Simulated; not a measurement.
A relaxation computed with an electronic-structure code, from input to last step.

```yaml
crystal:
  lattice:
    - [0.0, 3.2592316641, 3.2592316641]
    - [3.2592316641, 0.0, 3.2592316641]
    - [3.2592316641, 3.2592316641, 0.0]
  atoms:
    - { symbol: In, position: [0.25, 0.25, 0.25] }
    - { symbol: In, position: [0.75, 0.75, 0.75] }
    - { symbol: Pt, position: [0.0, 0.0, 0.0] }
basis:
  ecutwfc: 420
kpoints:
  mp_grid: { grid: [12, 12, 12] }
hamiltonian:
  xc: pbesol
scf:
  occupations: { method: gaussian, width: 0.1 }
output:
  forces: true
  stress: true
  eigenvalues: true
  write_density: true
  write_potential: true
  elf: true
  volumetric_format: npy
relax:
  adjacent_minimum: "off"
  f_tol: 0.01
  max_steps: 60
  cell: { stress_tol: 0.1 }
```

```bash
dft run input.yaml --threads 1 --pin off --max-ram 2560MiB --backend cpu --events-out ev --progress --plain --runs-dir out
```

These are results of DFT PBEsol, scalar-relativistic, plane waves, PAW, not measurements.

Of 6 frames 6 are shown, positions in Å and forces in eV/Å; the SCF threshold varies from step to step. Steps run on the plane waves of an earlier cell, with a Pulay correction in the pressure. The basis is chosen afresh for the last frame, the zero of the energies, and at times for earlier ones too; energy and pressure can step there, also at an unchanged geometry. Where two frames share a geometry here, they differ by under 2 meV/atom and 0.3 GPa. The mark taken_back stands on steps that the optimiser undid.

```xyz
3
Lattice="0.0000 3.2592 3.2592 3.2592 0.0000 3.2592 3.2592 3.2592 0.0000" Properties=species:S:1:pos:R:3:forces:R:3 pbc="T T T" step=1 free_energy_over_end_meV_per_atom=31.27 pressure_GPa=-6.12
In    1.6296    1.6296    1.6296    0.0000    0.0000    0.0000
In    4.8888    4.8888    4.8888    0.0000    0.0000    0.0000
Pt    0.0000    0.0000    0.0000    0.0000    0.0000    0.0000
3
Lattice="0.0000 3.0980 3.0980 3.0980 0.0000 3.0980 3.0980 3.0980 0.0000" Properties=species:S:1:pos:R:3:forces:R:3 pbc="T T T" step=2 free_energy_over_end_meV_per_atom=55.21 pressure_GPa=11.34 taken_back
In    1.5490    1.5490    1.5490    0.0000    0.0000    0.0000
In    4.6470    4.6470    4.6470    0.0000    0.0000    0.0000
Pt    0.0000    0.0000    0.0000    0.0000    0.0000    0.0000
3
Lattice="0.0000 3.1989 3.1989 3.1989 0.0000 3.1989 3.1989 3.1989 0.0000" Properties=species:S:1:pos:R:3:forces:R:3 pbc="T T T" step=3 free_energy_over_end_meV_per_atom=0.59 pressure_GPa=-1.27
In    1.5995    1.5995    1.5995    0.0000    0.0000    0.0000
In    4.7984    4.7984    4.7984    0.0000    0.0000    0.0000
Pt    0.0000    0.0000    0.0000    0.0000    0.0000    0.0000
3
Lattice="0.0000 3.1839 3.1839 3.1839 0.0000 3.1839 3.1839 3.1839 0.0000" Properties=species:S:1:pos:R:3:forces:R:3 pbc="T T T" step=4 free_energy_over_end_meV_per_atom=-0.54 pressure_GPa=0.22
In    1.5919    1.5919    1.5919    0.0000    0.0000    0.0000
In    4.7758    4.7758    4.7758    0.0000    0.0000    0.0000
Pt    0.0000    0.0000    0.0000    0.0000    0.0000    0.0000
3
Lattice="0.0000 3.1860 3.1860 3.1860 0.0000 3.1860 3.1860 3.1860 0.0000" Properties=species:S:1:pos:R:3:forces:R:3 pbc="T T T" step=5 free_energy_over_end_meV_per_atom=-0.55 pressure_GPa=0.00
In    1.5930    1.5930    1.5930    0.0000    0.0000    0.0000
In    4.7790    4.7790    4.7790    0.0000    0.0000    0.0000
Pt    0.0000    0.0000    0.0000    0.0000    0.0000    0.0000
3
Lattice="0.0000 3.1860 3.1860 3.1860 0.0000 3.1860 3.1860 3.1860 0.0000" Properties=species:S:1:pos:R:3:forces:R:3 pbc="T T T" step=6 free_energy_over_end_meV_per_atom=0.00 pressure_GPa=0.01
In    1.5930    1.5930    1.5930    0.0000    0.0000    0.0000
In    4.7790    4.7790    4.7790    0.0000    0.0000    0.0000
Pt    0.0000    0.0000    0.0000    0.0000    0.0000    0.0000
```

Time: 41 s on 1 thread of Intel(R) Xeon(R) Platinum 8259CL CPU @ 2.50GHz (Skylake/Cascade Lake) (shared host), peak memory 0.49 GiB.

Spin–orbit coupling is left out, which can shift energies with elements as heavy as these.